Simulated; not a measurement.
## Collinear states of LiMnO2

Method: DFT PBE+U, scalar-relativistic, plane waves, PAW.

```
Li Mn O
1.0
     2.72037   -1.40494    0.00000
     2.72037    1.40494    0.00000
    -2.36769    0.00000    4.80626
Li Mn O
1 1 2
Direct
  0.50000 0.50000 0.50000
  0.00000 0.00000 0.00000
  0.72637 0.72637 0.23377
  0.27363 0.27363 0.76623
```

- plane-wave cutoff: 420 eV
- Γ-centred k-mesh: 12×12×6
- occupation rule: Gaussian smearing, 0.02 eV
- U_eff on Löwdin-orthogonalised atomic d orbitals: Mn 3.9 eV
- list of starting moments (μB, in atom order): 0 4 0 0
- check for lower electronic states after the SCF: on

Each order was relaxed in cell and atoms. Site moments are spin moments in atom-centred spheres that scale with the neighbour distance. The states are those that the runs reached from these starts; a lower one can exist. No antiferromagnetic start is among these.

Task: Starts tried: no spin; ferromagnetic. Which state comes out lowest, and what are the moments?

Result: The lowest state is ferromagnetic, reached from the start “ferromagnetic”, with site moments (μB) Mn +3.37.

| start | ends | energy above lowest (meV/atom) | site moments (μB) | gap on mesh (eV) | volume (Å³/atom) |
| --- | --- | --- | --- | --- | --- |
| no spin | non-magnetic | 594 | none over 0.05 | 1.44 | 8.61 |
| ferromagnetic | ferromagnetic | 0.00 | Mn +3.37 | 1.25 | 9.72 |

Cost: 2 runs of about 4.5 core-minutes in all, on AMD EPYC 9R45 (Zen 5) (shared hosts).